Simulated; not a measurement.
**Polymorphs and borrowed structures of Cs₂S₃**

Cs₂S₃ was placed in 5 structures, taken from a database of computed structures, borrowed from other compounds or built from prototypes, and relaxed with PBEsol and then r2SCAN+rVV10, symmetry kept. Energies are static, from a final single point; gaps are the least over its mesh and special points. Computed values for non-magnetic cells; some structures come from databases, others from prototypes and may be hypothetical.

```csv
start,ends in,volume (Å³/atom),"energy, r2SCAN+rVV10 (meV/atom)","gap, r2SCAN+rVV10 (eV)",shaken (PBEsol)
Al2O3 type (No. 148),R-3m,42.32,588,metal,not tested
database cell Cmc2_1 (10 atoms),Cmc2_1,33.37,0,1.63,not tested
Al2O3 type (No. 167),R-3c,42.55,670,0.12,not tested
K2Ga3 type (No. 139),I4/mmm,31.61,465,metal,not tested
Au2O3 type (No. 43),Fdd2,36.40,53,1.75,not tested
```
Energies count from the lowest cell; the last column tells what a randomly displaced small cell does when relaxed without symmetry, which tests only the distortions that fit it.

Of the symmetric cells the lowest is the one started from database cell Cmc2_1 (10 atoms), which ends in Cmc2_1 (No. 36), 53 meV an atom below the next (Au2O3 type (No. 43)). Other structures, not tried here, could lie lower.

The cells in order of energy (the first three):
- database cell Cmc2_1 (10 atoms): Cmc2_1, 33.37 Å³ an atom. Cs has 8 S at 3.40–3.89 Å; Cs has 7 S at 3.45–3.60 Å; S has 1 S at 2.09 Å and 6 Cs at 3.46–3.60 Å; S has 2 S at 2.09 Å and 3 Cs at 3.40–3.89 Å.
- Au2O3 type (No. 43): Fdd2, 36.40 Å³ an atom. Around Cs lie 8 S at 3.41–4.24 Å; around S lie 2 S at 2.09 Å and 6 Cs at 3.61–4.24 Å; around S lie 1 S at 2.09 Å and 5 Cs at 3.41–3.58 Å.
- K2Ga3 type (No. 139): I4/mmm, 31.61 Å³ an atom. Cs has 9 S at 3.32–3.79 Å and 1 Cs at 3.42 Å; Cs has 8 S at 3.47–3.90 Å; S has 5 S at 1.98–3.37 Å and 6 Cs at 3.79–3.90 Å; S has 5 Cs at 3.32–3.47 Å and 4 S at 3.37 Å.

The lowest symmetric cell:
```
CELL_PARAMETERS angstrom
3.80458 -5.51388 0.00000
3.80458 5.51388 0.00000
0.00000 0.00000 7.95324
ATOMIC_POSITIONS crystal
Cs 0.10174 0.89826 0.96550
Cs 0.89826 0.10174 0.46550
Cs 0.57116 0.42884 0.69262
Cs 0.42884 0.57116 0.19262
S 0.05559 0.38577 0.85193
S 0.61423 0.94441 0.85193
S 0.94441 0.61423 0.35193
S 0.38577 0.05559 0.35193
S 0.79431 0.20569 0.99753
S 0.20569 0.79431 0.49753
```

Spin-orbit coupling is left out.

Wall time of the runs with 10 atoms in the input: r2SCAN+rVV10 single point (5 runs), 24 to 80 s each; PBEsol relaxation (5 runs), 24 s to 2.6 min each; r2SCAN+rVV10 relaxation (5 runs), 42 s to 5.6 min each. They ran on 4 threads of various AMD EPYC and Arm Neoverse processors. Launch command: `dft run input.yaml --threads 4 --pin off --max-ram 4608MiB --backend cpu --events-out ev --progress --plain --runs-dir out`. This isn't a like-for-like benchmark. The hosts were shared with other jobs. The program was a development build.
